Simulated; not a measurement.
The system is LuNiC2.

```
Lu Ni C
1.0
     3.44770    0.00000    0.00000
     0.00000    2.22836    2.95700
     0.00000   -2.22836    2.95700
Lu Ni C
1 1 2
Direct
  0.00000 0.99823 0.99823
  0.50000 0.38891 0.38891
  0.50000 0.54479 0.85307
  0.50000 0.85307 0.54479
```

The cell is a database's computed one.

Base run:

| Item | Value |
| --- | --- |
| Program | unnamed code |
| Functional | LDA |
| Potentials or basis | built-in PAW |
| Cutoff | 420 eV (not typed: the program's choice for these potentials) |
| k mesh | 6 × 6 × 6 |
| Occupations | fermi-dirac, width 0.05 eV |
| Spin | collinear spin, ferromagnetic start |
| Starting moments | [0.0, 1.0, 0.0, 0.0] μB |

Its results: band gap on the k mesh none (metal or under the smearing width); pressure -8.1 GPa; net moment 0.00 μB per cell; largest force 0.115 eV/Å.

Task: The run is repeated on the same cell with these changes: functional from LDA to RPBE. What comes out?

Result: Band gap on the k mesh none (metal or under the smearing width); pressure 8.7 GPa; net moment 0.00 μB per cell; largest force 0.140 eV/Å.

RPBE binds less tightly than LDA, so the same cell stands under more pressure.

Caveats: spin-orbit coupling is left out, which moves the levels of the heavy elements; the PAW data sets come from PBE, with cores solved anew for the run's functional, which leaves a small shift of forces and pressure; the starting moments weren't kept.

Wall times with 4 atoms in the input: RPBE band structure, 30 s; LDA band structure, 39 s. They ran on 2 threads of Arm Neoverse V2. Launch command: `dft run input.yaml --threads 2 --pin off --max-ram 5632MiB --backend cpu --events-out ev --progress --plain --runs-dir out`. The times give a sense of scale, and aren't a controlled comparison. The hosts were shared, so the times are rough. The program was a development build.
